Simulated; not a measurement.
Starting structure of a cell relaxation (symmetry kept):

```cif
data_structure
_symmetry_space_group_name_H-M 'P6_3mc'
_symmetry_Int_Tables_number 186
_cell_length_a 4.1540
_cell_length_b 4.1540
_cell_length_c 6.7390
_cell_angle_alpha 90.000
_cell_angle_beta 90.000
_cell_angle_gamma 120.000
_cell_volume 100.71
loop_
_atom_site_label
_atom_site_type_symbol
_atom_site_symmetry_multiplicity
_atom_site_Wyckoff_symbol
_atom_site_fract_x
_atom_site_fract_y
_atom_site_fract_z
_atom_site_occupancy
Li1 Li 2 a 0.00000 0.00000 0.15900 1
Be1 Be 2 b 0.33333 0.66667 0.00000 1
Sb1 Sb 2 b 0.33333 0.66667 0.39100 1
```

Method: DFT PBE, scalar-relativistic, plane waves, PAW.

Plane waves to 420 eV, a k mesh through Γ of 9×9×4 on the computed 6-atom cell and Gaussian smearing (0.02 eV); no spin polarisation.

What does it relax to?

The volume rises by 0.16 Å³/atom to 16.95 Å³/atom, and the energy falls by 2.6 meV/atom. Final structure:
```xyz
6
Lattice="4.1645 0.0000 0.0000 -2.0823 3.6066 0.0000 0.0000 0.0000 6.7706" Properties=species:S:1:pos:R:3 pbc="T T T"
Li    0.0000    0.0000    1.0333
Li    0.0000    0.0000    4.4185
Be    0.0000    2.4044    0.0493
Be    2.0823    1.2022    3.4346
Sb    0.0000    2.4044    2.6412
Sb    2.0823    1.2022    6.0265
```

A run of the PBE cell relaxation behind this (6 atoms in its input) took 26 s of wall time on one thread of Intel Xeon 6975P-C (Granite Rapids). The command was `dft run input.yaml --threads 1 --pin off --max-ram 2560MiB --backend cpu --events-out ev --progress --plain --runs-dir out`. The host was shared, and the program was a development build.
